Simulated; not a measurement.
Runs of the program on Pb. It takes space group P6_3/mmc (No. 194, hexagonal). Conventional cell: a = 3.524 Å, b = 3.524 Å, c = 11.495 Å, α = 90.00°, β = 90.00°, γ = 120.00°. Around Pb (site symmetry -6m2) lie 12 Pb at 3.52 Å. Around Pb (site symmetry -3m) lie 12 Pb at 3.52 Å. This isn't the form of Pb at room conditions, which is fcc.

```tsv
task	level	cutoff (eV)	basis error allowed	pressure (GPa)
band structure	LDA	140	0.002 eV/atom	(a)
single point	PBEsol	152	0.001 eV/atom	-1.5
band structure	r2SCAN	140	0.002 eV/atom	0.1
band structure	PBEsol	140	0.002 eV/atom	-1.5
```

Alike in all rows: potentials or basis all-electron LAPW, scalar-relativistic; no spin polarisation; cell as given; k mesh 9 × 9 × 3; smearing fermi-dirac 0.05 eV.

**Question.** Estimate the missing entries.

**Answer.** (a) -3.0.

Not every run made on this cell is shown here.

Run times: 4 timed runs behind this (inputs of 4 atoms) needed 17 to 62 s of wall time each, on 2 threads of Arm Neoverse N1 or Arm Neoverse V2. The hosts were shared with other jobs. The program was a development build.
